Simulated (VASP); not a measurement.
Input of a VASP 6.6.1 run:

Contents of POSCAR:

```
LaH3
1.0
    0.0000000000      2.7488197058      2.7488197058
    2.7488197058      0.0000000000      2.7488197058
    2.7488197058      2.7488197058      0.0000000000
La H
1 3
Direct
    0.0000000000      0.0000000000      0.0000000000
    0.2500000000      0.2500000000      0.2500000000
    0.7500000000      0.7500000000      0.7500000000
    0.5000000000      0.5000000000      0.5000000000
```

INCAR.step1

```
PREC     = Accurate       # precision mode
ENCUT    = 350            # plane-wave cutoff, eV
EDIFF    = 1E-8           # SCF threshold, eV
ISMEAR   = 0              # smearing method
SIGMA    = 0.05           # smearing width, eV
LREAL    = F              # projectors in reciprocal space
LASPH    = T              # aspherical terms in the spheres
NELM     = 80             # most SCF steps
ALGO     = Normal         # electronic algorithm
LWAVE    = T              # write WAVECAR
LCHARG   = F              # write CHGCAR
GGA      = PE             # functional
```

INCAR.step2

```
PREC     = Accurate       # precision mode
ENCUT    = 350            # plane-wave cutoff, eV
EDIFF    = 1E-8           # SCF threshold, eV
ISMEAR   = 0              # smearing method
SIGMA    = 0.05           # smearing width, eV
LREAL    = F              # projectors in reciprocal space
LASPH    = T              # aspherical terms in the spheres
NELM     = 1              # most SCF steps
ALGO     = EIGENVAL       # electronic algorithm
LWAVE    = F              # write WAVECAR
LCHARG   = F              # write CHGCAR
GGA      = PE             # functional
LHFCALC  = T              # exact exchange
AEXX     = 1.0            # exact-exchange fraction
ALDAC    = 0.0          
AGGAC    = 0.0          
ISTART   = 1            
PRECFOCK = Fast
```

The input INCAR.step3:

```
PREC     = Accurate       # precision mode
ENCUT    = 350            # plane-wave cutoff, eV
EDIFF    = 1E-8           # SCF threshold, eV
ISMEAR   = 0              # smearing method
SIGMA    = 0.05           # smearing width, eV
LREAL    = F              # projectors in reciprocal space
LASPH    = T              # aspherical terms in the spheres
NELM     = 1              # most SCF steps
ALGO     = Exact          # electronic algorithm
LWAVE    = T              # write WAVECAR
LCHARG   = F              # write CHGCAR
GGA      = PE             # functional
NBANDS   = 636            # bands
LOPTICS  = T              # frequency-dependent dielectric function
ISTART   = 1
```

Contents of INCAR.step4:

```
PREC     = Accurate       # precision mode
ENCUT    = 350            # plane-wave cutoff, eV
EDIFF    = 1E-8           # SCF threshold, eV
ISMEAR   = 0              # smearing method
SIGMA    = 0.05           # smearing width, eV
LREAL    = F              # projectors in reciprocal space
LASPH    = T              # aspherical terms in the spheres
NELM     = 80             # most SCF steps
ALGO     = ACFDT          # electronic algorithm
LWAVE    = F              # write WAVECAR
LCHARG   = F              # write CHGCAR
GGA      = PE             # functional
NBANDS   = 636            # bands
ENCUTGW  = 200            # cutoff of the response function
NOMEGA   = 8              # frequency points
ISTART   = 1            
PRECFOCK = Fast
```

The input KPOINTS:

```
Automatic mesh
0
Gamma
  4 4 4
```

Potentials or basis: VASP PAW PBE potentials, release 64 (La_GW, H_GW).

Run with:

```bash
$ cat potpaw_PBE.64/La_GW/POTCAR potpaw_PBE.64/H_GW/POTCAR > POTCAR
$ cp INCAR.step1 INCAR
$ mpirun -np 1 vasp_std > vasp.out
$ cp INCAR.step2 INCAR
$ mpirun -np 1 vasp_std > vasp.out
$ cp INCAR.step3 INCAR
$ mpirun -np 1 vasp_std > vasp.out
$ cp INCAR.step4 INCAR
$ mpirun -np 1 vasp_std > vasp.out
```

(1) What does it give for the RPA correlation energy?

(2) Predict the RPA total energy per cell.

(3) Estimate the band gap on the k mesh, mean-field level.

(4) Estimate the RPA correlation energy per cell.

Answers

(1) -5.151 eV/atom.

(2) -47.068 eV.

(3) none (metal or under the smearing width).

(4) -20.605 eV.

Caveat: the k mesh is coarse (spacing up to 0.49 Å⁻¹), so the values aren't converged; the ground state has no gap, which makes the many-body step unreliable.

The VASP run behind this (4 atoms in its input) took 4.9 min of wall time on one MPI rank of Intel Xeon 6975P-C (Granite Rapids). The host was shared with other jobs, which can slow a run.
